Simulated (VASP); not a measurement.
Write the native input for VASP 6.6.1 that does the following.

```
Task                   : relaxation of cell and atoms
Functional             : PBE
Potentials or basis    : VASP PAW PBE potentials, release 64 (Ti_sv, B)
Cutoff                 : 600 eV
k mesh                 : 14 × 14 × 14
Occupations            : gaussian, width 0.1 eV
Spin                   : no spin polarisation
Dipole correction      : no
Further INCAR settings : ALGO = Normal; EDIFF = 1e-07; IBRION = 2; EDIFFG = -0.005; NSW = 100; ISIF = 3
```

The structure of TiB lies in POSCAR:

```
TiB
1.0
    0.0000000000      2.4798190218      2.4798190218
    2.4798190218      0.0000000000      2.4798190218
    2.4798190218      2.4798190218      0.0000000000
Ti B
1 1
Direct
    0.7500000000      0.7500000000      0.7500000000
    0.0000000000      0.0000000000      0.0000000000
```

These files were run (other wordings do the same):

INCAR

```
  PREC = Accurate
  ENCUT = 600
  EDIFF = 1E-7
  ISMEAR = 0
  SIGMA = 0.1
  LREAL = False
  LASPH = True
  NELM = 100
  ALGO = Normal
  ISIF = 3
  LWAVE = False
  LCHARG = False
  GGA = PE
  IBRION = 2
  NSW = 100
  EDIFFG = -0.005
```

KPOINTS

```
Automatic mesh
0
Gamma
  14 14 14
```

Potentials or basis: VASP PAW PBE potentials, release 64 (Ti_sv, B).

Command:

```bash
$ cat potpaw_PBE.64/Ti_sv/POTCAR potpaw_PBE.64/B/POTCAR > POTCAR
$ mpirun -np 1 vasp_std > vasp.out
```

It gave:

```json
{"Pressure after relaxing": "0.0 GPa", "Band gap on the k mesh": "none (metal or under the smearing width)"}
```

Caveat: the relaxation stopped at its first step, so nothing moved.

Wall time 21 s on 1 thread of Intel(R) Xeon(R) 6975P-C (Granite Rapids) (shared host), peak memory 0.19 GiB.
